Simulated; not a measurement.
# HgTe: equation of state

How stiff is HgTe, and at what volume does the pressure vanish? The cell is scaled evenly, atoms carried along, and solved with LAPW, PAW and all-electron datasets made for the crystal.

Program: an electronic-structure code. Level of theory: DFT LDA, scalar-relativistic. These are calculated values, not measurements.

## Step 1: Starting point

It takes space group F-43m (No. 216, cubic). The conventional cell has a = 6.447 Å, b = 6.447 Å, c = 6.447 Å, α = 90.00°, β = 90.00°, γ = 90.00°. Around Hg (site symmetry -43m) lie 4 Te at 2.79 Å. Te (site symmetry -43m) has 4 Hg at 2.79 Å as nearest neighbours.

Structure file:

```
CELL_PARAMETERS angstrom
0.00000 3.22350 3.22350
3.22350 0.00000 3.22350
3.22350 3.22350 0.00000
ATOMIC_POSITIONS crystal
Hg 0.00000 0.00000 0.00000
Te 0.75000 0.75000 0.75000
```

The cell is a deposited one (Crystallography Open Database entry 1539232); the temperature and pressure of the measurement aren't taken into account, and nothing was relaxed.

Atoms are numbered in the order of the input: Hg1, Te2.

## Step 2: Volume × 0.95, LAPW

input.yaml

```yaml
crystal:
  lattice:
    - [0.0, 3.1688538499, 3.1688538499]
    - [3.1688538499, 0.0, 3.1688538499]
    - [3.1688538499, 3.1688538499, 0.0]
  atoms:
    - { symbol: Hg, position: [0.0, 0.0, 0.0] }
    - { symbol: Te, position: [0.75, 0.75, 0.75] }
kpoints:
  mp_grid: { grid: [11, 11, 11] }
scf:
  occupations: { method: fermi_dirac, width: 0.03 }
hamiltonian:
  xc: lda
  pseudopotentials: { kind: all_electron, lapw: { basis_error: 0.0005 } }
output:
  forces: true
  stress: true
  eigenvalues: true
```

On the command line:

```
$ dft run input.yaml --threads 1 --pin off --max-ram 3072MiB --backend cpu --events-out ev --progress --plain --runs-dir out
```

## Step 3: Volume × 0.95, PAW

Changes to input.yaml since step 2:

```diff
@@ -14,3 +14,3 @@
   xc: lda
-  pseudopotentials: { kind: all_electron, lapw: { basis_error: 0.0005 } }
+  pseudopotentials: { kind: paw }
 output:
@@ -19 +19,2 @@
   eigenvalues: true
+  efg: { contact_densities: true }
```

## Step 4: Volume × 0.95, crystal datasets

Changes to input.yaml since step 3:

```diff
@@ -14,3 +14,3 @@
   xc: lda
-  pseudopotentials: { kind: paw }
+  pseudopotentials: { kind: all_electron, datasets: crystal }
 output:
```

## Step 5: Volume × 0.975, LAPW

input.yaml

```yaml
crystal:
  lattice:
    - [0.0, 3.196410484, 3.196410484]
    - [3.196410484, 0.0, 3.196410484]
    - [3.196410484, 3.196410484, 0.0]
  atoms:
    - { symbol: Hg, position: [0.0, 0.0, 0.0] }
    - { symbol: Te, position: [0.75, 0.75, 0.75] }
kpoints:
  mp_grid: { grid: [11, 11, 11] }
scf:
  occupations: { method: fermi_dirac, width: 0.03 }
hamiltonian:
  xc: lda
  pseudopotentials: { kind: all_electron, lapw: { basis_error: 0.0005 } }
output:
  forces: true
  stress: true
  eigenvalues: true
```

## Step 6: Volume × 0.975, PAW

Changes to input.yaml since step 5:

```diff
@@ -14,3 +14,3 @@
   xc: lda
-  pseudopotentials: { kind: all_electron, lapw: { basis_error: 0.0005 } }
+  pseudopotentials: { kind: paw }
 output:
@@ -19 +19,6 @@
   eigenvalues: true
+  efg: { contact_densities: true }
+  write_density: true
+  write_potential: true
+  elf: true
+  volumetric_format: npy
```

## Step 7: Volume × 1.025, LAPW

input.yaml

```yaml
crystal:
  lattice:
    - [0.0, 3.250141704, 3.250141704]
    - [3.250141704, 0.0, 3.250141704]
    - [3.250141704, 3.250141704, 0.0]
  atoms:
    - { symbol: Hg, position: [0.0, 0.0, 0.0] }
    - { symbol: Te, position: [0.75, 0.75, 0.75] }
kpoints:
  mp_grid: { grid: [11, 11, 11] }
scf:
  occupations: { method: fermi_dirac, width: 0.03 }
hamiltonian:
  xc: lda
  pseudopotentials: { kind: all_electron, lapw: { basis_error: 0.0005 } }
output:
  forces: true
  stress: true
  eigenvalues: true
```

## Step 8: Volume × 1.025, PAW

Changes to input.yaml since step 7:

```diff
@@ -14,3 +14,3 @@
   xc: lda
-  pseudopotentials: { kind: all_electron, lapw: { basis_error: 0.0005 } }
+  pseudopotentials: { kind: paw }
 output:
@@ -19 +19,6 @@
   eigenvalues: true
+  efg: { contact_densities: true }
+  write_density: true
+  write_potential: true
+  elf: true
+  volumetric_format: npy
```

## Step 9: Volume × 1.05, LAPW

input.yaml

```yaml
crystal:
  lattice:
    - [0.0, 3.2763536562, 3.2763536562]
    - [3.2763536562, 0.0, 3.2763536562]
    - [3.2763536562, 3.2763536562, 0.0]
  atoms:
    - { symbol: Hg, position: [0.0, 0.0, 0.0] }
    - { symbol: Te, position: [0.75, 0.75, 0.75] }
kpoints:
  mp_grid: { grid: [11, 11, 11] }
scf:
  occupations: { method: fermi_dirac, width: 0.03 }
hamiltonian:
  xc: lda
  pseudopotentials: { kind: all_electron, lapw: { basis_error: 0.0005 } }
output:
  forces: true
  stress: true
  eigenvalues: true
```

## Step 10: Volume × 1.05, PAW

Changes to input.yaml since step 9:

```diff
@@ -14,3 +14,3 @@
   xc: lda
-  pseudopotentials: { kind: all_electron, lapw: { basis_error: 0.0005 } }
+  pseudopotentials: { kind: paw }
 output:
@@ -19 +19,6 @@
   eigenvalues: true
+  efg: { contact_densities: true }
+  write_density: true
+  write_potential: true
+  elf: true
+  volumetric_format: npy
```

## Step 11: Volume × 1.05, crystal datasets

Changes to input.yaml since step 10:

```diff
@@ -14,3 +14,3 @@
   xc: lda
-  pseudopotentials: { kind: paw }
+  pseudopotentials: { kind: all_electron, datasets: crystal }
 output:
@@ -20,5 +20 @@
   efg: { contact_densities: true }
-  write_density: true
-  write_potential: true
-  elf: true
-  volumetric_format: npy
```

(Steps that only read results are left out.)

What does the calculation give? Wanted: equilibrium volume; bulk modulus (for each run or level that gives them).

The runs gave:

| quantity | value |
| --- | --- |
| equilibrium volume (LAPW) | 33.312 Å³/atom |
| bulk modulus (LAPW) | 47 GPa |
| its pressure derivative (LAPW) | 5.1 |
| equilibrium volume (PAW) | 33.304 Å³/atom |
| bulk modulus (PAW) | 47 GPa |
| its pressure derivative (PAW) | 5.1 |

In words: A third-order Birch-Murnaghan fit to the LAPW pressures puts zero pressure at 33.31 Å³/atom, -0.5 % from the given cell, with a bulk modulus of 47 GPa. Measured bulk modulus of HgTe: 43 GPa (a printed reference work, monograph). This calculation gives 47 GPa (+10.3 %). The calculation is for a static lattice at 0 K; heat and zero-point motion mostly soften a crystal. PAW's volume lies -0.03 % and its modulus less than 0.1 % from LAPW's. No thermal or zero-point expansion is included. Spin-orbit coupling is left out, though the cell holds Hg; in elements this heavy it can shift bands and gaps by tenths of an eV.

**Sources of the measured values.**

All values refer to zinc-blende HgTe, a semimetal with inverted band order.

Terahertz cyclotron resonance, measured in transmission at 40 K on epitaxial films between $\mathrm{Cd_{0.6}Hg_{0.4}Te}$ layers, gives masses of surface states, not of bulk band edges. For the bottom surface they are $0.043\,m_0$ in a partially relaxed 200 nm (013) film, $0.038\,m_0$ in a fully strained 80 nm (013) film and $0.030\,m_0$ in a fully strained 80 nm (001) film [1]. The top surface of the 200 nm film gives $0.031\,m_0$ [1]. Because the mass of a linearly dispersing state grows with the Fermi energy, differing carrier densities may explain part of this spread.

Magnetotransport and capacitance at 0.2 K on a 200 nm (013) film, strained to about 60% of full matching with CdTe, lead to an indirect bulk gap of about 3 meV, a rough estimate scaled from the gap of fully strained films [5]. This gap is a product of strain; unstrained cubic HgTe has none, since the $\Gamma_8$ states are degenerate at the zone centre.

Angle-resolved photoemission on a strained (001) film on CdTe places the conduction-band bottom about 50 meV below the Fermi level at room temperature, whereas at 40 K the band is not seen below that level [4]. The energy is therefore a band position relative to a temperature-dependent Fermi level, not a gap. The Hg $5d_{5/2}$ level has a total width of about 1 eV, which the source, supported by theory, takes as evidence of marked $p$–$d$ hybridization [4].

For the band edges at $\Gamma$, experimental values quoted from earlier work are $E(\Gamma_6)-E(\Gamma_8)=-0.29$ and $-0.30$ eV, and a spin-orbit splitting $E(\Gamma_8)-E(\Gamma_7)=0.91$ eV [2], [3]. This splitting is smaller than the value of roughly 1.1 eV that is common in band models. Warming raises $\Gamma_6$ relative to $\Gamma_8$, so the inversion weakens with temperature and a static calculation is best compared with low-temperature data.

Raman spectroscopy, also quoted from earlier work, puts the zone-centre transverse optical mode at $116\ \mathrm{cm^{-1}}$ [2], [3]. The quoted experimental elastic constants are $C_{11}=59.7$, $C_{12}=41.5$ and $C_{44}=22.6$ GPa [2], [3]; the first two lie above the commonly tabulated room-temperature values of roughly 54 and 37 GPa.

Thermopower measurements at 290 K on an n-type sintered polycrystal with $3.5\times10^{17}$ carriers per $\mathrm{cm^3}$ give $-136\ \mathrm{\mu V/K}$, against $-91\ \mathrm{\mu V/K}$ quoted for a p-type sample [2], [3]. Before annealing, the sintered disk had a density of $7.98\pm0.17\ \mathrm{g/cm^3}$, slightly below the fully dense value [2], [3]; it is not a precise test of the cell volume.

Sources

[1] "Cyclotron resonance induced photogalvanic effect in surface states of 200 nm thick strained HgTe films" (2019, arXiv:1902.02972)
[2] "Semi-metals as potential thermoelectric materials: case of HgTe" (2018, arXiv:1801.04324)
[3] "Semi-metals as potential thermoelectric materials" (2018, doi:10.1038/s41598-018-28043-3)
[4] "Topological band inversion in HgTe(001): surface and bulk signatures from photoemission" (2022, arXiv:2212.05425)
[5] "Topological surface states in thick partially relaxed HgTe film" (2018, arXiv:1811.03385)

A printed reference work, monograph reports, for a bulk crystal of HgTe: bulk modulus 43 GPa.

Time and hardware: 13 timed runs behind this (inputs of 2 atoms) took 8 to 84 s of wall time each (median 20 s), on one thread of Arm Neoverse V2. The hosts were shared with other jobs. The program was a development build.
